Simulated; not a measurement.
Theory: DFT PBE, scalar-relativistic, plane waves, PAW. Settings: cutoff 420 eV, Γ-centred meshes spaced at most about 0.3 Å⁻¹, and about 0.25 Å⁻¹ or finer for metals (2π included), Gaussian smearing. No spin polarisation.

These are static total energies at zero pressure.

Question: Order these relaxed structures of TePtSe by energy, lowest first, with the energy over the lowest of them.
A.

```cif
data_structure
_symmetry_space_group_name_H-M 'F222'
_symmetry_Int_Tables_number 22
_cell_length_a 5.0134
_cell_length_b 8.7946
_cell_length_c 14.7147
_cell_angle_alpha 90.000
_cell_angle_beta 90.000
_cell_angle_gamma 90.000
_cell_volume 648.79
loop_
_atom_site_label
_atom_site_type_symbol
_atom_site_symmetry_multiplicity
_atom_site_Wyckoff_symbol
_atom_site_fract_x
_atom_site_fract_y
_atom_site_fract_z
_atom_site_occupancy
Te1 Te 8 g 0.00000 0.00000 0.61901 1
Pt1 Pt 8 g 0.00000 0.00000 0.80250 1
Se1 Se 4 c 0.25000 0.75000 0.75000 1
Se2 Se 4 a 0.00000 0.00000 0.00000 1
```

B.

```cif
data_structure
_symmetry_space_group_name_H-M 'P4/nmm:1'
_symmetry_Int_Tables_number 129
_cell_length_a 3.8811
_cell_length_b 3.8811
_cell_length_c 9.1624
_cell_angle_alpha 90.000
_cell_angle_beta 90.000
_cell_angle_gamma 90.000
_cell_volume 138.01
loop_
_atom_site_label
_atom_site_type_symbol
_atom_site_symmetry_multiplicity
_atom_site_Wyckoff_symbol
_atom_site_fract_x
_atom_site_fract_y
_atom_site_fract_z
_atom_site_occupancy
Te1 Te 2 c 0.00000 0.50000 0.77972 1
Pt1 Pt 2 a 0.00000 0.00000 0.00000 1
Se1 Se 2 c 0.00000 0.50000 0.35844 1
```

C.

```cif
data_structure
_symmetry_space_group_name_H-M 'P-6m2'
_symmetry_Int_Tables_number 187
_cell_length_a 4.5128
_cell_length_b 4.5128
_cell_length_c 3.9991
_cell_angle_alpha 90.000
_cell_angle_beta 90.000
_cell_angle_gamma 120.000
_cell_volume 70.53
loop_
_atom_site_label
_atom_site_type_symbol
_atom_site_symmetry_multiplicity
_atom_site_Wyckoff_symbol
_atom_site_fract_x
_atom_site_fract_y
_atom_site_fract_z
_atom_site_occupancy
Te1 Te 1 a 0.00000 0.00000 0.00000 1
Pt1 Pt 1 c 0.33333 0.66667 0.00000 1
Se1 Se 1 f 0.66667 0.33333 0.50000 1
```

Answer: B (0 meV/atom), A (70 meV/atom), C (312 meV/atom). Forms: B P4/nmm; A F222; C P-6m2. Counting Se or Te atoms around Pt (for each partner element, those within 1.25 times its shortest distance or 1.15 times the sum of covalent radii, where it is the nearest in units of that sum or under 1.3; a plus sign parts groups by distance over the sum of covalent radii): B has Pt 4; A has Pt 6; C has Pt 3+6. All come from invented guesses. The lowest form computed isn't among them: it has space group P3m1 (No. 156), 23.6 Å³/atom, is reached from a Materials Project cell and lies 0.47 eV/atom below the best shown. Even the lowest of the cells shown lies +0.09 eV/atom against the elements.

Weakly bound directions are ill-defined at this level, which has no dispersion term (P4/nmm, P-6m2), and this can change margins and order among such cells. These runs have no spin–orbit coupling, which can matter for Pt and Te. Cells relaxed within their symmetry can be saddle points. Some structure types and database cells were kept out of the candidates from the start, so a known form may be missing.
